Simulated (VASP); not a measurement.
# CaF2 (Fluorite) (Fm-3m) in VASP: a series of runs

Runs on CaF2 (Fluorite). Level: LDA. Tasks: phonons, dielectric tensor.

All numbers are computed with VASP 6.6.1; they aren't measurements. Logs are shortened: lines on timing, memory, paths and dates and some standing lists are left out, and cuts for length are marked.

## 1. The crystal as given

It takes space group Fm-3m (No. 225, cubic). The conventional cell has a = 5.335 Å, b = 5.335 Å, c = 5.335 Å, α = 90.00°, β = 90.00°, γ = 90.00°. Around Ca (site symmetry m-3m) lie 8 F at 2.31 Å. F (site symmetry -43m) has 4 Ca at 2.31 Å as nearest neighbours.

## 2. Phonons, LDA

Contents of POSCAR:

```
CaF2
1.0
   -0.0000000000      2.6673359631      2.6673359631
    2.6673359631     -0.0000000000      2.6673359631
    2.6673359631      2.6673359631      0.0000000000
  Ca              F
     1     2
Direct
     0.0000000000000000    1.0000000000000000    0.0000000000000000
     0.2500000000000000    0.2500000000000000    0.2500000000000000
     0.7500000000000000    0.7500000000000000    0.7500000000000000
```

Contents of INCAR.step1:

```
PREC     = Accurate       # precision mode
ENCUT    = 600            # plane-wave cutoff, eV
EDIFF    = 1E-8           # SCF threshold, eV
ISMEAR   = 0              # smearing method
SIGMA    = 0.03           # smearing width, eV
LREAL    = False          # projectors in reciprocal space
LASPH    = True           # aspherical terms in the spheres
NELM     = 80             # most SCF steps
ALGO     = Normal         # electronic algorithm
ISIF     = 3              # what is computed and relaxed
LWAVE    = False          # write WAVECAR
LCHARG   = False          # write CHGCAR
KPAR     = 2            
IBRION   = 2              # ionic algorithm
NSW      = 40             # ionic steps
EDIFFG   = -0.002         # ionic threshold
```

Contents of INCAR.step2:

```
PREC     = Accurate       # precision mode
ENCUT    = 600            # plane-wave cutoff, eV
EDIFF    = 1E-8           # SCF threshold, eV
ISMEAR   = 0              # smearing method
SIGMA    = 0.03           # smearing width, eV
LREAL    = False          # projectors in reciprocal space
LASPH    = True           # aspherical terms in the spheres
NELM     = 80             # most SCF steps
ALGO     = Normal         # electronic algorithm
ISIF     = 2              # what is computed and relaxed
LWAVE    = False          # write WAVECAR
LCHARG   = False          # write CHGCAR
KPAR     = 2            
IBRION   = 6              # ionic algorithm
NFREE    = 2            
POTIM    = 0.015          # step
NSW      = 1              # ionic steps
```

Contents of KPOINTS:

```
Automatic mesh
0
Gamma
  8 8 8
```

Potentials or basis: VASP PAW LDA potentials, release 64 (Ca_sv, F).

Started as:

```
cat potpaw_LDA.64/Ca_sv/POTCAR potpaw_LDA.64/F/POTCAR > POTCAR
cp INCAR.step1 INCAR
mpirun -np 2 vasp_std > vasp.out
cp CONTCAR POSCAR
cp INCAR.step2 INCAR
mpirun -np 2 vasp_std > vasp.out
```

OUTCAR:

```text
PREC = Accurate
   ENCUT = 600
   EDIFF = 1E-8
   ISMEAR = 0
   LREAL = False
   LASPH = True
   NELM = 80
   ISIF = 2
   IBRION = 6
   NFREE = 2
   POTIM = 0.015
   NSW = 1

 ion  position               nearest neighbor table
   1  0.000  0.000  0.000-   2 2.31   3 2.31   3 2.31   3 2.31   3 2.31   2 2.31   2 2.31   2 2.31

   2  0.250  0.250  0.250-   1 2.31   1 2.31   1 2.31   1 2.31
   3  0.750  0.750  0.750-   1 2.31   1 2.31   1 2.31   1 2.31

  LATTYP: Found a face centered cubic cell.
 ALAT       =     5.3339409841

  Lattice vectors:

 A1 = (   0.0000000000,   2.6669704920,   2.6669704920)
 A2 = (   2.6669704920,   0.0000000000,   2.6669704920)
 A3 = (   2.6669704920,   2.6669704920,   0.0000000000)

Analysis of symmetry for initial positions (statically):
=====================================================================
 Subroutine PRICEL returns:
 Original cell was already a primitive cell.

 Routine SETGRP: Setting up the symmetry group for a
 face centered cubic supercell.

 Subroutine GETGRP returns: Found 48 space group operations
 (whereof 48 operations were pure point group operations)
 out of a pool of 48 trial point group operations.

The static configuration has the point symmetry O_h .

Analysis of symmetry for dynamics (positions and initial velocities):
=====================================================================
 Subroutine PRICEL returns:
 Original cell was already a primitive cell.

 Routine SETGRP: Setting up the symmetry group for a
 face centered cubic supercell.

 Subroutine GETGRP returns: Found 48 space group operations
 (whereof 48 operations were pure point group operations)
 out of a pool of 48 trial point group operations.

The dynamic configuration has the point symmetry O_h .

 Subroutine INISYM returns: Found 48 space group operations
 (whereof 48 operations are pure point group operations),
 and found     1 'primitive' translations

----------------------------------------------------------------------------------------

                                     Primitive cell

  volume of cell :      37.9389

  direct lattice vectors                    reciprocal lattice vectors
     0.000000000  2.666970492  2.666970492    -0.187478640  0.187478640  0.187478640
     2.666970492  0.000000000  2.666970492     0.187478640 -0.187478640  0.187478640
     2.666970492  2.666970492  0.000000000     0.187478640  0.187478640 -0.187478640

  length of vectors
     3.771665840  3.771665840  3.771665840     0.324722529  0.324722529  0.324722529

  position of ions in fractional coordinates (direct lattice)
     0.000000000  0.000000000  0.000000000
     0.250000000  0.250000000  0.250000000
     0.750000000  0.750000000  0.750000000

  ion indices of the primitive-cell ions
   primitive index   ion index
                 1           1
                 2           2
                 3           3

----------------------------------------------------------------------------------------

 KPOINTS: Automatic mesh

Automatic generation of k-mesh.
 Grid dimensions read from file:
 generate k-points for:    8    8    8

 Generating k-lattice:

  Cartesian coordinates                     Fractional coordinates (reciprocal lattice)
[... 59 lines left out ...]
   NELM   =     80;   NELMIN=  2; NELMDL=  0     # of ELM steps
   EDIFF  = 0.1E-07   stopping-criterion for ELM
   LREAL  =      F    real-space projection
   EDIFFG = 0.1E-06   stopping-criterion for IOM
   NSW    =     73    number of steps for IOM
   IBRION =      6    ionic relax: 0-MD 1-quasi-New 2-CG
   NFREE  =      2    steps in history (QN), initial steepest desc. (CG)
   ISIF   =      2    stress and relaxation
   ISYM   =      2    0-nonsym 1-usesym 2-fastsym
   POTIM  = 0.0150    time-step for ionic-motion
   TEBEG  =    0.0;   TEEND  =   0.0 temperature during run
   PSTRESS=    0.0 pullay stress
   NELECT =      24.0000    total number of electrons
   NUPDOWN=      -1.0000    fix difference up-down
   EMIN   =  10.00;   EMAX   =-10.00  energy-range for DOS
   EFERMI =   0.00;   METHOD = LEGACY
   ISMEAR =     0;   SIGMA  =   0.03  broadening in eV -4-tet -1-fermi 0-gaus
   EFERMI_NEDOS =   21; number of points for ismear=-14 and -15
   IALGO  =     38    algorithm
   IMIX   =      4    mixing-type and parameters
     AMIX     =   0.40;   BMIX     =  1.00
     AMIX_MAG =   1.60;   BMIX_MAG =  1.00
  volume/ion in A,a.u.               =      12.65        85.34
  Fermi-wavevector in a.u.,A,eV,Ry     =   1.405347  2.655722 26.871525  1.975001
  Thomas-Fermi vector in A             =   2.527818
   LORBIT       =      0    0 simple, 1 ext, 2 COOP (PROOUT), +10 PAW based schemes
   GGA     = CA    functional components
   LHFCALC =     F    Hartree Fock is set to
   AEXX    =    0.0000 exact exchange contribution
   IVDW    =     0    specifies the selected vdW correction
   LEPSILON=     F    determine dielectric tensor
   LRPA    =     F    only Hartree local field effects (RPA)
 finite differences with symmetry
 non-spin polarized calculation
 Gauss-broadening in eV      SIGMA  =   0.03
  energy-cutoff  :      600.00
  volume of cell :       37.94
 maximum number of plane-waves:      1283
   NGX = 15   NGY = 15   NGZ = 15

--------------------------------------- Ionic step        1  -------------------------------------------

 number of electron      23.9999996 magnetization

 Free energy of the ion-electron system (eV)
  ---------------------------------------------------
  ext. energy  EPLUGINS =         0.00000000
  ---------------------------------------------------
  free energy    TOTEN  =       -19.01181593 eV

  energy without entropy =      -19.01181593  energy(sigma->0) =      -19.01181593

------------------------ aborting loop because EDIFF is reached ----------------------------------------

  FORCE on cell =-STRESS in cart. coord.  units (eV):
  Direction    XX          YY          ZZ          XY          YZ          ZX
  --------------------------------------------------------------------------------------
  -------------------------------------------------------------------------------------
  Total        0.0014342      0.0014342      0.0014342      0.0000000      0.0000000      0.0000000
  in kB        0.0605684      0.0605684      0.0605684      0.0000000      0.0000000      0.0000000
  external PRESSURE =       0.0605684 kB  Pullay stress =       0.0000000 kB
[... 135 lines left out ...]
--------------------------------------- Ionic step        5  -------------------------------------------

 number of electron      23.9999997 magnetization

 Free energy of the ion-electron system (eV)
  ---------------------------------------------------
  ext. energy  EPLUGINS =         0.00000000
  ---------------------------------------------------
  free energy    TOTEN  =       -19.01120282 eV

  energy without entropy =      -19.01120282  energy(sigma->0) =      -19.01120282

 E-fermi :  -0.7483     XC(G=0): -10.7327

 val. band max:       -0.9573369556   @ k =   0.0000   0.5000   0.5000
 cond. band min:       6.3714636609   @ k =   0.0000   0.0000   0.0000
 fundamental gap:      7.3288006165
 Fermi energy:        -0.7482571201

 k-point     1 :       0.0000    0.0000    0.0000
  band No.  band energies     occupation
      1     -36.0672      2.00000
      2     -20.6702      2.00000
      3     -19.7345      2.00000
      4     -17.3063      2.00000
      5     -17.3054      2.00000
      6     -17.3050      2.00000
[... 433 lines left out ...]
      3     -20.4877      2.00000
      4     -17.4045      2.00000
      5     -17.1088      2.00000
      6     -16.7806      2.00000
[... 8 lines left out ...]
     15       9.2464      0.00000
     16       9.7084      0.00000

 [... further k-points ...]

------------------------ aborting loop because EDIFF is reached ----------------------------------------

  FORCE on cell =-STRESS in cart. coord.  units (eV):
  Direction    XX          YY          ZZ          XY          YZ          ZX
  --------------------------------------------------------------------------------------
  -------------------------------------------------------------------------------------
  Total        0.0048779      0.0035629      0.0035629      0.0000000      0.0543665      0.0000000
  in kB        0.2059943      0.1504616      0.1504616      0.0000000      2.2959251      0.0000000
  external PRESSURE =       0.1689725 kB  Pullay stress =       0.0000000 kB
[... 18 lines left out ...]
  FREE ENERGIE OF THE ION-ELECTRON SYSTEM (eV)
  ---------------------------------------------------
  free  energy   TOTEN  =       -19.0112028156 eV

  energy  without entropy=      -19.0112028156  energy(sigma->0) =      -19.01120282

 INTERNAL STRAIN TENSORS FROM DISPLACED ATOMS
 ============================================

 INTERNAL STRAIN TENSOR FOR ION    1 for displacements in x,y,z  (eV/Angst):
          X           Y           Z          XY          YZ          ZX
  --------------------------------------------------------------------------------
  x     0.00000     0.00000     0.00000     0.00000     0.00000     0.00000
  y     0.00000     0.00000     0.00000     0.00000     0.00000     0.00000
  z     0.00000     0.00000     0.00000     0.00000     0.00000     0.00000

 INTERNAL STRAIN TENSOR FOR ION    3 for displacements in x,y,z  (eV/Angst):
          X           Y           Z          XY          YZ          ZX
  --------------------------------------------------------------------------------
  x    -0.00000    -0.00000    -0.00000     0.00000     3.62442     0.00000
  y     0.00000     0.00000     0.00000     0.00000     0.00000     3.62442
  z    -0.00000    -0.00000     0.00000     3.62442     0.00000     0.00000

 Eigenvectors and eigenvalues of the dynamical matrix
 ----------------------------------------------------

   1 f  =   10.182672 THz    63.979615 2PiTHz  339.657376 cm-1    42.112128 meV
             X         Y         Z           dx          dy          dz
      0.000000  0.000000  0.000000    -0.000000   -0.000000    0.000000
      1.333485  1.333485  1.333485    -0.293115   -0.632919    0.116175
      4.000456  4.000456  4.000456     0.293115    0.632919   -0.116175
[... 43 lines left out ...]
   9 f/i=    0.005889 THz     0.037004 2PiTHz    0.196447 cm-1     0.024356 meV
             X         Y         Z           dx          dy          dz
      0.000000  0.000000  0.000000     0.089966   -0.683997    0.191556
      1.333485  1.333485  1.333485     0.062027   -0.471583    0.132069
      4.000456  4.000456  4.000456     0.062027   -0.471583    0.132069

 ELASTIC MODULI CONTR FROM IONIC RELAXATION (kBar)
 Direction    XX          YY          ZZ          XY          YZ          ZX
 --------------------------------------------------------------------------------
 XX          -0.0000     -0.0000     -0.0000      0.0000      0.0000     -0.0000
 YY          -0.0000     -0.0000     -0.0000      0.0000      0.0000     -0.0000
 ZZ          -0.0000     -0.0000     -0.0000     -0.0000      0.0000     -0.0000
 XY           0.0000      0.0000     -0.0000   -137.6588     -0.0000     -0.0000
 YZ           0.0000      0.0000      0.0000     -0.0000   -137.6588     -0.0000
 ZX          -0.0000     -0.0000     -0.0000     -0.0000     -0.0000   -137.6588
 --------------------------------------------------------------------------------
```

It took 93 s on 2 MPI ranks of Intel Xeon Platinum 8259CL at 2.50GHz (Skylake/Cascade Lake), shared host; peak memory 0.23 GiB.

What came out:

```
Highest phonon frequency at Γ, LO-TO splitting left out : 340 cm⁻¹
```

Phonon frequencies in cm⁻¹ (negative: imaginary):
```tsv
q point	frequencies
(0.000, 0.000, 0.000)	0 0 0 283 283 283 340 340 340
```

(Part 1 of 2 ends here.)
